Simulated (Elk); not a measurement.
## As: equation of state with LDA

The system is As.

```xyz
2
Lattice="1.8808 1.0859 3.5141 -1.8808 1.0859 3.5141 0.0000 -2.1718 3.5141" Properties=species:S:1:pos:R:3 pbc="T T T"
As    0.0000    0.0000    2.3825
As    0.0000    0.0000    8.1597
```

```
Program             : Elk 11.2.3 (patched build)
Task                : equation of state
Functional          : LDA
Potentials or basis : APW+lo converged
rgkmax              : 10
k mesh              : 9 × 9 × 9
Occupations         : fermi-dirac, width 0.05 eV
Spin                : no spin polarisation
Muffin-tin radii    : As 2.22 bohr
gmaxvr              : 20
lmaxapw             : 10
lmaxo               : 10
nrmtscf             : 1.5
nxlo                : 2
lorbcnd             : yes
nempty              : 8
epspot              : 1e-06
epsengy             : 1e-05
maxscl              : 120
tforce              : yes
```

| Item | Value |
| --- | --- |
| Equilibrium volume | 21.16 Å³/atom |
| Bulk modulus at fixed shape and positions | 81 GPa |
| Pressure derivative of the bulk modulus | 4.2 |

Energy against volume, from the lowest point:
| volume (Å³/atom) | energy (meV/atom) |
| --- | --- |
| 20.239 | 10.90 |
| 20.669 | 2.97 |
| 21.100 | 0.00 |
| 21.530 | 1.51 |
| 21.961 | 7.07 |
| 22.392 | 16.25 |
| 22.822 | 28.69 |

All runs of the series together: 11 min on 2 threads of Intel(R) Xeon(R) 6975P-C (Granite Rapids) (shared host).

Caveat: the cell was scaled at fixed shape and fractional positions, which overstates the stiffness of a crystal with free parameters, most of all of layers and chains.
